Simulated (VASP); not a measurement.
# CoO: band structure with PBE

The system is CoO.

```
Co O
1.0
     0.00000    2.05025    2.05025
     2.05025    0.00000    2.05025
     2.05025    2.05025    0.00000
Co O
1 1
Direct
  0.00000 0.00000 0.00000
  0.50000 0.50000 0.50000
```

- Program: VASP 6.6.1
- Task: band structure
- Functional: PBE
- Potentials or basis: VASP PAW PBE potentials, release 64 (Co, O)
- Cutoff: 520 eV
- k mesh: 12 × 12 × 12
- Occupations: gaussian, width 0.02 eV
- Spin: no spin polarisation
- Further INCAR settings: ALGO = Normal; EDIFF = 1e-07

```json
{
 "Band gap along the path": "none (metal or under the smearing width)"
}
```

Levels at the corners of the path, in eV from the Fermi level:
```
point  band 4  band 5  band 6  band 7  band 8  band 9  band 10  band 11
    Γ   -3.81   -1.71   -1.71   -1.71   -1.24   -1.24     1.94    17.39
    X   -5.10   -3.00   -0.73   -0.27   -0.27   -0.06     7.31    10.64
    X   -5.10   -3.00   -0.73   -0.27   -0.27   -0.06     7.31    10.64
    W   -6.46   -0.93   -0.93   -0.27   -0.22    0.60     9.64    10.93
    W   -6.46   -0.93   -0.93   -0.27   -0.22    0.60     9.64    10.93
    K   -5.72   -1.66   -0.44   -0.28    0.09    0.54     8.90    10.67
    K   -5.72   -1.66   -0.44   -0.28    0.09    0.54     8.90    10.64
    Γ   -3.81   -1.71   -1.71   -1.71   -1.24   -1.24     1.94    17.39
    Γ   -3.81   -1.71   -1.71   -1.71   -1.24   -1.24     1.94    17.39
    L   -6.17   -0.62   -0.62   -0.27    1.82    1.82     5.59    10.72
    L   -6.17   -0.62   -0.62   -0.27    1.82    1.82     5.59    10.72
    U   -5.72   -1.66   -0.44   -0.28    0.09    0.54     8.90    10.64
    U   -5.72   -1.66   -0.44   -0.28    0.09    0.54     8.90    10.64
    W   -6.46   -0.93   -0.93   -0.27   -0.22    0.60     9.64    10.93
    W   -6.46   -0.93   -0.93   -0.27   -0.22    0.60     9.64    10.93
    L   -6.17   -0.62   -0.62   -0.27    1.82    1.82     5.59    10.72
    L   -6.17   -0.62   -0.62   -0.27    1.82    1.82     5.59    10.72
    K   -5.72   -1.66   -0.44   -0.28    0.09    0.54     8.90    10.64
    U   -5.72   -1.66   -0.44   -0.28    0.09    0.54     8.90    10.68
    X   -5.10   -3.00   -0.73   -0.27   -0.27   -0.06     7.31    10.64
```

It took 25 s on 1 thread of Intel(R) Xeon(R) Platinum 8488C (Sapphire Rapids), on a shared host, peak memory 0.15 GiB.

Caveat: the log is that of the step along the path at fixed density, whose energy, stress, charges and moments have no meaning; an odd number of electrons without spin polarisation forces a metal; a magnetic or distorted state may lie lower; the run has no spin polarisation; semilocal functionals often make such compounds metallic where correlation or magnetic order opens a gap, which also shifts bond lengths. Spin polarisation is off, so any magnetic state and its effect on volume and gap are missing.
